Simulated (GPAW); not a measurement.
# PbS (Cmcm) in GPAW: relaxation of cell and atoms with SCAN

Aim: the relaxation of cell and atoms of PbS with SCAN.

All numbers are computed with GPAW 26.7.0; they aren't measurements. Logs are shortened: lines on timing, memory, paths and dates and some standing lists are left out, and cuts for length are marked. The log counts tension as positive stress, the text compression.

## Step 1: The structure

The structure is orthorhombic, space group Cmcm (No. 63). Conventional cell: a = 4.160 Å, b = 11.983 Å, c = 4.279 Å, α = 90.00°, β = 90.00°, γ = 90.00°. Pb (site symmetry m2m) has 5 S at 2.69 to 2.99 Å as nearest neighbours. S (site symmetry m2m) has 5 Pb at 2.69 to 2.99 Å as nearest neighbours.

Measurements of this composition are mostly on another form, of space group No. 225.

## Step 2: Relaxation of cell and atoms, SCAN

Input file run.py:

```python
from ase.filters import FrechetCellFilter
from ase.io import write
from ase.optimize import LBFGS
from ase.spacegroup import crystal
from gpaw import GPAW, PW

# Pb 4c
# S 4c
atoms = crystal(['Pb', 'S'],
                basis=[[0.0, 0.86943665, 0.25],
                       [0.0, 0.64520291, 0.25]],
                spacegroup=63, setting=1,  # Cmcm
                cellpar=[4.15990539, 11.98259373, 4.27932094, 90.0, 90.0, 90.0],
                primitive_cell=True)

calc = GPAW(mode=PW(600),
            xc='MGGA_X_SCAN+MGGA_C_SCAN',
            kpts={'size': (4, 4, 4), 'gamma': True},
            occupations={'name': 'fermi-dirac', 'width': 0.05},
            nbands=33,
            convergence={'density': 1e-06, 'energy': 1e-06, 'eigenstates': 1e-10},
            maxiter=150,
            txt='gpaw.txt')
atoms.calc = calc
opt = LBFGS(FrechetCellFilter(atoms), trajectory='relax.traj', logfile='-')
done = opt.run(fmax=0.05, steps=40)
calc.write('gs.gpw')
write('result.traj', atoms)
print('Converged:', done)
print('Cell:', atoms.cell.cellpar().round(4))
print('Volume:', round(atoms.get_volume(), 4))
print(atoms.get_scaled_positions().round(5))
```

Potentials or basis: GPAW PAW data sets (gpaw-data 1.2.1), pw.

Launch:

```bash
> OMP_NUM_THREADS=1 python run.py
```

gpaw.txt:

```text
__  _  _
 | _ |_)|_||  |
 |__||  | ||/\| - 26.7.0

Input parameters:
  mode=PW(ecut=600.0),
  convergence={'density': 1e-06, 'energy': 1e-06, 'eigenstates': 1e-10},
  kpts=MonkhorstPack(size=(4, 4, 4), gamma=True),
  maxiter=150,
  nbands=33,
  occupations=Occupations(name='fermi-dirac', width=0.05),
  xc=XC(name='MGGA_X_SCAN+MGGA_C_SCAN')

Diagonalizing LCAO Hamiltonian
Converting LCAO to pw mode

             Pb
         S S
       Pb

Atoms  # Å, Bohr magnetons
|   | symbol |        x |         y |        z |    initial magnetic moments |
|---|--------|----------|-----------|----------|-----------------------------|
| 0 |     Pb | 2.079953 | -4.426809 | 3.209491 | ( 0.0000,  0.0000,  0.0000) |
| 1 |      S | 2.079953 | -1.739907 | 3.209491 | ( 0.0000,  0.0000,  0.0000) |
| 2 |     Pb | 2.079953 |  4.426809 | 1.069830 | ( 0.0000,  0.0000,  0.0000) |
| 3 |      S | 2.079953 |  1.739907 | 1.069830 | ( 0.0000,  0.0000,  0.0000) |

Unit cell  # Å
| periodic |        x |         y |        z |  lengths |     angles |
|----------|----------|-----------|----------|----------|------------|
|      yes | 2.079953 | -5.991297 | 0.000000 | 6.342069 |  90.000000 |
|      yes | 2.079953 |  5.991297 | 0.000000 | 6.342069 |  90.000000 |
|      yes | 0.000000 |  0.000000 | 4.279321 | 4.279321 | 141.709848 |

Number of symmetries: 4
Symmetry operations  # r_c * U_cc + t_c -> r_c
|   | kind |            matrix            |
|---|------|------------------------------|
| 0 |  E   |  1, 0, 0,  0, 1, 0,  0, 0, 1 |
| 1 |  C2  |  0, 1, 0,  1, 0, 0,  0, 0,-1 |
| 2 |  σ   |  0,-1, 0, -1, 0, 0,  0, 0, 1 |
| 3 |  i   | -1, 0, 0,  0,-1, 0,  0, 0,-1 |

BZ-sampling:
  Number of BZ points: 64
  Number of IBZ points: 24

  Monkhorst-Pack size: [4, 4, 4]
  Monkhorst-Pack shift: [0.125, 0.125, 0.125]

K-points  # in reciprocal-cell coordinates
|     |                                coordinates |     weight |
|-----|--------------------------------------------|------------|
|   0 | (  0.00000000,   0.00000000,   0.00000000) | 0.01562500 |
|   1 | (  0.00000000,   0.00000000,   0.25000000) | 0.03125000 |
|   2 | (  0.00000000,   0.00000000,   0.50000000) | 0.01562500 |
|   3 | (  0.25000000,  -0.25000000,  -0.25000000) | 0.03125000 |
|   4 | (  0.25000000,  -0.25000000,   0.00000000) | 0.03125000 |
|   5 | (  0.25000000,  -0.25000000,   0.25000000) | 0.03125000 |
|   6 | (  0.25000000,  -0.25000000,   0.50000000) | 0.03125000 |
|   7 | (  0.25000000,   0.00000000,  -0.25000000) | 0.06250000 |
|   8 | (  0.25000000,   0.00000000,   0.00000000) | 0.06250000 |
|   9 | (  0.25000000,   0.00000000,   0.25000000) | 0.06250000 |
| ... |                                            |            |
|  23 | (  0.50000000,   0.50000000,   0.50000000) | 0.01562500 |

Plane wave coefficients: 3579
Cutoff: 600.0 eV

Spin-components: 1 (collinear spins)
Bands:           33
Projectors:      22
Spin-degeneracy: 2
Datatype:        complex128

Parallelization:
  kpt:    1
  domain: 1
  band:   1
[... 866 lines left out ...]
Fermi level: 5.780
Eigenvalues  # (at kpt = [0.000, 0.000, 0.000])
| band index |      eig [eV] | occ [0-2] |
|------------|---------------|-----------|
|          0 |       -11.675 |     2.000 |
|        ... |               |           |
|         12 |        -1.883 |     2.000 |
|         13 |        -0.801 |     2.000 |
|         14 |         0.808 |     2.000 |
|         15 |         2.056 |     2.000 |
|         16 |         2.608 |     2.000 |
|         17 |         3.392 |     2.000 |
[... 8 lines left out ...]
|         26 |        11.539 |     0.000 |
|         27 |        12.691 |     0.000 |
|        ... |               |           |
|         32 |        16.013 |     0.000 |

Gap: 1.417 eV
Transition (v -> c):
  (s=0, k=2, n=19, [0.00, 0.00, 0.50]) -> (s=0, k=21, n=20, [0.50, 0.50, 0.00])
Direct/indirect transitions are different
Direct gap: 1.768 eV
Transition at: (s=0, k=21, n=19, [0.50, 0.50, 0.00])

Stress tensor  # eV/Ang^3
|         x |         y |         z |
|-----------|-----------|-----------|
| -0.000103 |  0.000000 |  0.000000 |
|  0.000000 | -0.000305 | -0.000003 |
|  0.000000 | -0.000003 |  0.001137 |

Forces  # eV/Ang
|       x |        y |        z |
|---------|----------|----------|
| 0.00000 | -0.07532 |  0.00061 |  # Pb   0
| 0.00000 |  0.00289 | -0.00019 |  # S    1
| 0.00000 |  0.07532 | -0.00061 |  # Pb   2
| 0.00000 | -0.00289 |  0.00019 |  # S    3

Interpolating wave functions to new cell

             Pb
         S S
       Pb

Atoms  # Å, Bohr magnetons
|   | symbol |        x |         y |        z |    initial magnetic moments |
|---|--------|----------|-----------|----------|-----------------------------|
| 0 |     Pb | 2.072787 | -4.418841 | 3.186217 | ( 0.0000,  0.0000,  0.0000) |
| 1 |      S | 2.072787 | -1.744293 | 3.185819 | ( 0.0000,  0.0000,  0.0000) |
| 2 |     Pb | 2.072787 |  4.418864 | 1.061688 | ( 0.0000,  0.0000,  0.0000) |
| 3 |      S | 2.072787 |  1.744316 | 1.062086 | ( 0.0000,  0.0000,  0.0000) |

Unit cell  # Å
| periodic |        x |         y |         z |  lengths |     angles |
|----------|----------|-----------|-----------|----------|------------|
|      yes | 2.072787 | -5.957050 | -0.000032 | 6.307368 |  89.999415 |
|      yes | 2.072787 |  5.957050 |  0.000032 | 6.307368 |  90.000585 |
|      yes | 0.000000 |  0.000023 |  4.247905 | 4.247905 | 141.628778 |

Number of symmetries: 4
Symmetry operations  # r_c * U_cc + t_c -> r_c
|   | kind |            matrix            |
|---|------|------------------------------|
| 0 |  E   |  1, 0, 0,  0, 1, 0,  0, 0, 1 |
| 1 |  C2  |  0, 1, 0,  1, 0, 0,  0, 0,-1 |
| 2 |  σ   |  0,-1, 0, -1, 0, 0,  0, 0, 1 |
| 3 |  i   | -1, 0, 0,  0,-1, 0,  0, 0,-1 |

BZ-sampling:
  Number of BZ points: 64
  Number of IBZ points: 24
[... 165 lines left out ...]
Fermi level: 5.821
Eigenvalues  # (at kpt = [0.000, 0.000, 0.000])
| band index |      eig [eV] | occ [0-2] |
|------------|---------------|-----------|
|          0 |       -11.603 |     2.000 |
|        ... |               |           |
|         12 |        -1.787 |     2.000 |
|         13 |        -0.753 |     2.000 |
|         14 |         0.873 |     2.000 |
|         15 |         2.133 |     2.000 |
|         16 |         2.672 |     2.000 |
|         17 |         3.442 |     2.000 |
[... 8 lines left out ...]
|         26 |        11.683 |     0.000 |
|         27 |        12.762 |     0.000 |
|        ... |               |           |
|         32 |        16.151 |     0.000 |

Gap: 1.354 eV
Transition (v -> c):
  (s=0, k=2, n=19, [0.00, 0.00, 0.50]) -> (s=0, k=21, n=20, [0.50, 0.50, 0.00])
Direct/indirect transitions are different
Direct gap: 1.685 eV
Transition at: (s=0, k=21, n=19, [0.50, 0.50, 0.00])

Stress tensor  # eV/Ang^3
|         x |         y |         z |
|-----------|-----------|-----------|
| -0.001227 |  0.000000 |  0.000000 |
|  0.000000 |  0.000396 | -0.000005 |
|  0.000000 | -0.000005 | -0.000857 |

Forces  # eV/Ang
|       x |        y |        z |
|---------|----------|----------|
| 0.00000 | -0.01119 | -0.00030 |  # Pb   0
| 0.00000 | -0.01476 |  0.00022 |  # S    1
| 0.00000 |  0.01119 |  0.00030 |  # Pb   2
| 0.00000 |  0.01476 | -0.00022 |  # S    3

# Writing to gs.gpw (mode='')
```

Wall time 15 min (1 thread of AMD EPYC 7R43 (Zen 3), shared host); peak memory 0.97 GiB.

Results:

```yaml
Free_energy: -110.5132 eV
Relaxed_volume: 26.23 Å³/atom
Relaxed_cell: a = 6.307 Å, b = 6.307 Å, c = 4.248 Å, α = 90.00°, β = 90.00°, γ = 141.63°
Space_group_after_relaxing_to_0.05_Å: Cmcm (No. 63)
Energy_gained_by_relaxing: 1.1 meV/atom
Ionic_steps: 5
Pressure_after_relaxing: 0.1 GPa
Largest_force_after_relaxing: 0.015 eV/Å
Band_gap_on_the_k_mesh: 1.35 eV, indirect (least direct gap 1.68 eV)
```

Forces in eV/Å, atoms in the order of the input:
```
Pb   0.000 -0.011  0.000
S    0.000 -0.015  0.000
Pb   0.000  0.011  0.000
S    0.000  0.015  0.000
```

Step by step:
```
step  energy change (eV)  largest force (eV/Å)  pressure (GPa)  volume (Å³)
   1              0.0000                0.0853           -0.67       106.65
   2             -0.0007                0.0732           -0.59       106.53
   3             -0.0027                0.0780           -0.05       105.71
   4             -0.0028                0.0753           -0.04       105.65
   5             -0.0044                0.0148            0.09       104.90
```

Final structure:
```cif
data_structure
_symmetry_space_group_name_H-M 'P 1'
_symmetry_Int_Tables_number 1
_cell_length_a 6.3074
_cell_length_b 6.3074
_cell_length_c 4.2479
_cell_angle_alpha 89.999
_cell_angle_beta 90.001
_cell_angle_gamma 141.629
_cell_volume 104.90
loop_
_atom_site_label
_atom_site_type_symbol
_atom_site_fract_x
_atom_site_fract_y
_atom_site_fract_z
_atom_site_occupancy
Pb1 Pb 0.87089 0.12911 0.75007 1
S1 S 0.64641 0.35359 0.74998 1
Pb2 Pb 0.12911 0.87089 0.24993 1
S2 S 0.35359 0.64641 0.25002 1
```

Caveat: the k mesh is coarse; the real-space grid changes only in steps as the cell moves; the PAW data sets were made with another functional, which shifts forces and pressure a little; spin-orbit coupling is left out, which as a rule narrows the gap of such compounds by several tenths of an eV; the program warned that so skewed a cell can give wrong results. A k mesh can miss the band edges.
